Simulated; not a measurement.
InAgS$_{2}$: ab initio molecular dynamics

The calculation used DFT PBE, scalar-relativistic, plane waves, PAW. Cutoff 420 eV, shifted (0.5, 0.5, 0.5 steps) 2×2×2 k-points, Fermi–Dirac smearing of 0.22 eV. The mesh is coarse. No spin polarisation.

16 atoms, starting at 1.10 times the perfect crystal's volume (space group I-42d, the cell as given, not relaxed at this level); Langevin thermostat at 2600 K (friction 0.02 fs⁻¹), fixed cell; 27 steps of 6 fs. The run is short and not equilibrated. The time step is on the long side.

First frame:

```yaml
crystal:
  lattice:
    - [3.00848, -3.00848, 5.77948]
    - [3.00848, -3.00848, -5.77948]
    - [6.01695, 6.01695, 0.00000]
  atoms:
    - { symbol: In, position: [0.50000, 0.50000, 0.00000] }
    - { symbol: In, position: [0.00000, 0.00000, 0.50000] }
    - { symbol: In, position: [0.50000, 0.00000, 0.25000] }
    - { symbol: In, position: [0.00000, 0.50000, 0.75000] }
    - { symbol: Ag, position: [0.00000, 0.00000, 0.00000] }
    - { symbol: Ag, position: [0.50000, 0.50000, 0.50000] }
    - { symbol: Ag, position: [0.00000, 0.50000, 0.25000] }
    - { symbol: Ag, position: [0.50000, 0.00000, 0.75000] }
    - { symbol: S, position: [0.12720, 0.87720, 0.25220] }
    - { symbol: S, position: [0.62720, 0.37720, 0.75220] }
    - { symbol: S, position: [0.62720, 0.87720, 0.49780] }
    - { symbol: S, position: [0.12720, 0.37720, 0.99780] }
    - { symbol: S, position: [0.62280, 0.37280, 0.24780] }
    - { symbol: S, position: [0.12280, 0.87280, 0.74780] }
    - { symbol: S, position: [0.62280, 0.87280, 0.00220] }
    - { symbol: S, position: [0.12280, 0.37280, 0.50220] }
```

```yaml
Mean_temperature_over_the_second_half: 2428 K
Mean_pressure_over_the_second_half_kinetic_part_included: 2.6 GPa
Mean_potential_energy_above_the_perfect_crystal_as_given_at_volume_ratio_1;_besides_heat_the_difference_comes_from_the_volume_10_%_larger_and_the_crystal's_own_forces_of_up_to_0.10_eV/Å_and_pressure_of_3.6_GPa;_its_own_run_had_another_smearing_without_effect_beside_its_gap: 288 meV/atom
Mean-square_drift_of_Ag_from_first_to_last_step_mean_shift_of_all_atoms_removed: 0.22 Å²
Mean-square_drift_of_In_from_first_to_last_step_mean_shift_of_all_atoms_removed: 0.32 Å²
Mean-square_drift_of_S_from_first_to_last_step_mean_shift_of_all_atoms_removed: 0.38 Å²
```

Pair distribution functions g(r), second half of the run, up to half the cell's height:

```
r (Å) Ag-S  In-S  S-S
 1.95   0.0   0.0  0.0
 2.05   0.7   0.0  0.0
 2.15   0.6   0.5  0.0
 2.25   0.9   1.5  0.0
 2.35   3.2   2.8  0.0
 2.45   2.7   8.4  0.0
 2.55   1.8   7.7  0.0
 2.65   3.8   1.8  0.0
 2.75   3.1   1.4  0.0
 2.85   2.1   1.1  0.0
 2.95   1.3   0.3  0.4
 3.05   0.3   0.2  0.6
 3.15   0.4   0.1  0.3
 3.25   0.2   0.1  0.6
 3.35   0.3   0.1  0.5
```

Along the run (potential energy from its first value; pressure with the kinetic part):

```
t (fs) T (K)  ΔE_pot (meV/atom) P (GPa)
   0.0   2438                0.0     -0.7
   6.0   2100               10.6     -0.6
  12.0   2164               41.0      0.0
  18.0   2029               71.4      0.3
  24.0   2020               92.1      0.3
  30.0   1579              104.3      0.0
  36.0   1678              113.9      0.0
  42.0   1982              138.2      0.3
  48.0   1859              170.8      0.6
  54.0   1689              192.6      0.6
  60.0   1750              200.2      0.7
  66.0   1974              204.0      1.0
  72.0   1749              210.6      1.1
  78.0   2092              216.7      1.5
  84.0   2202              219.1      1.7
  90.0   2716              213.4      2.1
  96.0   3262              211.5      2.4
 102.0   3287              225.3      2.6
 108.0   2857              247.6      2.5
 114.0   2317              274.6      2.5
 120.0   2356              307.9      2.9
 126.0   1911              325.3      2.7
 132.0   2280              324.1      2.7
 138.0   2344              328.6      2.6
 144.0   2128              346.8      2.6
 150.0   2217              374.8      2.9
 156.0   2079              388.8      3.1
 162.0   2032              382.7      3.1
```

Wall-clock times with 16 atoms in the input: PBE single point, 5.8 s; PBE dynamics run, 3.4 min. They ran on 4 threads (processor not recorded). Launch command: `dft run input.yaml --threads 4 --pin off --max-ram 5120MiB --backend cpu --events-out ev --progress --plain --runs-dir out`. This isn't a like-for-like benchmark. The program was a development build.
